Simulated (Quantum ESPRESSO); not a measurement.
# SrAlGeH under changes of volume

One of the cells (19.570 Å³/atom); the others are scaled copies at fixed shape and fractional positions:

```
CELL_PARAMETERS angstrom
4.26579 0.00000 0.00000
-2.13290 3.69428 0.00000
0.00000 0.00000 4.96727
ATOMIC_POSITIONS crystal
Sr 0.33333 0.66667 0.00460
Ge 0.66667 0.33333 0.56130
Al 0.00000 0.00000 0.45805
H 0.00000 0.00000 0.10525
```

The cell comes from a database or a generator and needn't be the stable form of this composition.

| Quantity | Value |
| --- | --- |
| Program | Quantum ESPRESSO 7.5 |
| Functional | PBE |
| Potentials or basis | SSSP 1.3 efficiency PBE |
| Cutoff | 816 eV |
| Density cutoff | 6531 eV |
| k mesh | 7 × 7 × 6 |
| Occupations | fermi-dirac, width 0.05 eV |
| Spin | no spin polarisation |

```csv
volume (Å³/atom),energy over the lowest point (meV/atom),pressure (GPa),gap on the mesh (eV),largest force (eV/Å)
18.396,14.60,4.0,0.73,0.156
18.787,6.50,2.6,0.72,0.094
19.178,1.74,1.3,0.71,0.050
19.570,0.00,0.1,0.70,0.046
19.961,0.97,-0.9,0.69,0.068
20.353,4.40,-1.9,0.68,0.115
20.744,?,?,?,?
```

What does the run at 20.744 Å³/atom give?

Energy over the lowest point 10.03 meV/atom; pressure -2.7 GPa; gap on the mesh 0.67 eV; largest force 0.158 eV/Å.

Worked out: A Birch-Murnaghan fit of order 3 (a polynomial in V^(-2/3)) to the other rows has its minimum at 19.62 Å³/atom with B0 = V·E''(V) = 55 GPa and B' = 4.2 at fixed shape and positions, which overstates the stiffness. It gives 10.02 meV/atom at 20.744 Å³/atom, against the run's 10.03, and -dE/dV = -2.7 GPa, against -2.7. A straight line through the other rows of the gap, of slope -0.495 eV per unit of ln V, extrapolates to 0.67 eV, against the run's 0.67.

Energies are extrapolated to zero smearing.

Caveats: an odd mesh through Γ misses points on the zone boundary, where band edges often lie. Spin-orbit coupling on Ge, Sr is left out.

Cost: 7 timed runs behind this (PBE single point; inputs of 4 atoms) took 78 to 95 s of wall time each (median 82 s), on one thread of Arm Neoverse V1. Launch command: `OMP_NUM_THREADS=1 pw.x -in pw.in > pw.out`. The hosts were shared, so the times are rough.
